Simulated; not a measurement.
The system is LaP.

```
La P
1.0
     0.00000    3.01250    3.01250
     3.01250    0.00000    3.01250
     3.01250    3.01250    0.00000
La P
1 1
Cartesian
  0.0000 0.0000 0.0000
  3.0125 3.0125 3.0125
```

Base run:

```yaml
Program: an electronic-structure code
Functional: PBEsol
Potentials_or_basis: all-electron LAPW, scalar-relativistic
Cutoff: 152 eV (chosen from the basis error)
Basis_error_allowed: 0.001 eV/atom
k_mesh: 8 × 8 × 8
Occupations: fermi-dirac, width 0.05 eV
Spin: no spin polarisation
```

Its results: pressure -1.7 GPa.

Task: The run is repeated on the same cell with these changes: functional from PBEsol to PBE; occupations from fermi-dirac, width 0.05 eV to gaussian, width 0.011 eV. What comes out?

Result: Pressure 1.1 GPa.

Run times: of two timed runs behind this, the shorter needed 1.6 s of wall time and the longer 2.6 s, on 2 threads of Intel Xeon 6975P-C (Granite Rapids). Shared hosts; development build.
